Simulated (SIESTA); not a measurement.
In2Te3 under changes of volume

One of the cells (38.702 Å³/atom); the others are scaled copies at fixed shape and fractional positions:

```xyz
5
Lattice="-2.2371 6.7068 3.2244 2.2371 -6.7068 3.2244 2.2371 6.7068 -3.2244" Properties=species:S:1:pos:R:3 pbc="T T T"
Te    0.0000    4.6619    0.1511
Te    0.0000    0.0000    6.2758
Te    0.0000    8.7517    0.1511
In    2.2371    4.5431   -1.6763
In    0.0000    2.1637    1.5480
```

The cell is a database's computed one.

| Quantity | Value |
| --- | --- |
| Program | SIESTA 5.4.2 |
| Functional | PBEsol |
| Potentials or basis | PseudoDojo 0.4 standard (PBEsol files) |
| Basis | DZP (energy shift 0.003 Ry; two zetas on semicore shells) |
| Grid cutoff | 500 Ry |
| Energy shift | 0.003 Ry |
| k mesh | 5 × 5 × 5 |
| Occupations | fermi-dirac, width 0.05 eV |
| Spin | no spin polarisation |

```tsv
volume (Å³/atom)	energy over the lowest point (meV/atom)	pressure (GPa)	largest force (eV/Å)
36.380	1.26	0.7	0.502
37.154	0.00	-0.1	0.337
37.928	?	?	?
38.702	8.55	-1.6	0.043
39.476	17.49	-2.1	0.081
40.250	30.63	-2.6	0.197
41.024	44.55	-3.1	0.306
```

**Question.** What does the run at 37.928 Å³/atom give?

**Answer.** Energy over the lowest point 2.58 meV/atom; pressure -0.9 GPa; largest force 0.183 eV/Å.

Worked out: A Birch-Murnaghan fit of order 3 (a polynomial in V^(-2/3)) to the other rows has its minimum at 37.04 Å³/atom with B0 = V·E''(V) = 41 GPa and B' = 4.8 at fixed shape and positions, which overstates the stiffness. It gives 2.41 meV/atom at 37.928 Å³/atom, against the run's 2.58, and -dE/dV = -0.9 GPa, against -0.9.

Energies are extrapolated to zero smearing.

Caveats: the basis of atomic orbitals isn't converged, which shifts pressures, moduli and gaps.

Run times: 7 timed runs behind this (PBEsol single point; inputs of 5 atoms) took 79 to 91 s of wall time each (median 82 s), on one thread of Intel Xeon 6975P-C (Granite Rapids). Launch command of the longest: `siesta In2Te3.fdf > In2Te3.out 2>&1`. The hosts were shared, so the times are rough.
